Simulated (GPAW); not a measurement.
BaFeO3 in GPAW: convergence with plane-wave cutoff (eV)

Crystal: BaFeO3.

```
Ba Fe O
1.0
     4.02000    0.00000    0.00000
     0.00000    4.02000    0.00000
     0.00000    0.00000    4.02000
Ba Fe O
1 1 3
Direct
  0.00000 0.00000 0.00000
  0.50000 0.50000 0.50000
  0.50000 0.00000 0.50000
  0.00000 0.50000 0.50000
  0.50000 0.50000 0.00000
```

- Program: GPAW 26.7.0
- Task: convergence study
- Functional: PBE
- Potentials or basis: GPAW PAW data sets (gpaw-data 1.2.1)
- Cutoff: 300 eV
- Basis: pw
- k mesh: 4 × 4 × 4
- Occupations: fermi-dirac, width 0.05 eV
- Spin: collinear spin, ferromagnetic start
- Starting moments: [0.0, 3.0, 0.0, 0.0, 0.0] μB

These are the settings of the first run; the series varies plane-wave cutoff (eV), with any setting tied to it.

Hardware: 1 thread of Arm Neoverse V1 (shared host).

```
plane-wave cutoff (eV)  energy less the tightest run, at zero smearing (meV/atom)  pressure (GPa)  largest site moment (μB)  SCF cycles  CPU time (s)  peak memory (GiB)
                   300                                                    4272.22         -135.45                      2.91          14            22               0.15
                   350                                                    2221.28          -88.76                      2.95          14            23               0.15
                   400                                                    1133.47          -56.16                      3.01          14            22               0.16
                   500                                                     259.13          -20.88                      3.00          14            35               0.17
                   600                                                      56.72           -9.29                      2.99          14            42               0.19
                   700                                                      12.66           -6.11                      2.99          14            43               0.21
                   800                                                       2.98           -5.27                      3.00          14            60               0.23
                  1000                                                       0.41           -5.02                      3.00          14            81               0.27
                  1200                                                       0.00           -5.01                      3.00          14           120               0.34
```

Against the tightest run, the energy stays within 1 meV/atom from 1000 on; the pressure stays within 0.1 GPa from 1000 on; the largest site moment stays within 0.02 μB from 400 on. The tightest run that finished is the yardstick and may itself not be fully converged.

Caveat, for the tightest run too: the k mesh is coarse (spacing up to 0.39 Å⁻¹), so the values aren't converged; a cell with one magnetic atom can't hold antiferromagnetic order, which such compounds often take. The run has no spin-orbit coupling, so splittings on Ba are missing.
